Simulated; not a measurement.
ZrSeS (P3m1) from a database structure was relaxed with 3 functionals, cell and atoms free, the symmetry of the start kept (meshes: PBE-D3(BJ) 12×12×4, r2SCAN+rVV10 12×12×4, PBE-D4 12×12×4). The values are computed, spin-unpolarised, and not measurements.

The PBE-D4 result:
```cif
data_structure
_symmetry_space_group_name_H-M 'P 1'
_symmetry_Int_Tables_number 1
_cell_length_a 3.6998
_cell_length_b 3.6998
_cell_length_c 5.9839
_cell_angle_alpha 90.000
_cell_angle_beta 90.000
_cell_angle_gamma 120.000
_cell_volume 70.94
loop_
_atom_site_label
_atom_site_type_symbol
_atom_site_fract_x
_atom_site_fract_y
_atom_site_fract_z
_atom_site_occupancy
Zr1 Zr 0.66667 0.33333 0.01362 1
Se1 Se 0.33333 0.66667 0.73866 1
S1 S 0.00000 0.00000 0.24772 1
```

Space group P3m1 (No. 156), trigonal; conventional cell a = 3.700 Å, c = 5.984 Å, 23.65 Å³ an atom. Zr has 3 S at 2.55 Å and 3 Se at 2.70 Å; Se has 3 Zr at 2.70 Å; S has 3 Zr at 2.55 Å.

**Question.** Order the functionals by the relaxed volume, smallest first.
A. PBE-D4
B. PBE-D3(BJ)
C. r2SCAN+rVV10

**Answer.** B (23.09 Å³/atom), A (23.65 Å³/atom), C (24.22 Å³/atom).

**Question.** What lattice does r2SCAN+rVV10 give?

**Answer.** a = 3.731 Å, c = 6.027 Å; the volume differs by +2.4 % from PBE-D4's. Zr is surrounded by 3 S at 2.56 Å and 3 Se at 2.69 Å; Se is surrounded by 3 Zr at 2.69 Å; S is surrounded by 3 Zr at 2.56 Å.

**Question.** How does the cell change with PBE-D3(BJ)?

**Answer.** a = 3.686 Å, c = 5.888 Å; the volume differs by -2.3 % from PBE-D4's. Zr is surrounded by 3 S at 2.55 Å and 3 Se at 2.69 Å; Se is surrounded by 3 Zr at 2.69 Å; S is surrounded by 3 Zr at 2.55 Å.

Wall-clock times with 3 atoms in the input: PBE band structure, 7.6 s; PBE-D4 relaxation, 32 s; PBE-D3(BJ) relaxation, 37 s; r2SCAN+rVV10 relaxation, 76 s. They ran on 2 threads of Arm Neoverse V2. Launch command: `dft run input.yaml --threads 2 --pin off --max-ram 2211MiB --backend cpu --events-out ev --progress --plain --runs-dir out`. This isn't a like-for-like benchmark. The hosts were shared, and the program was a development build.
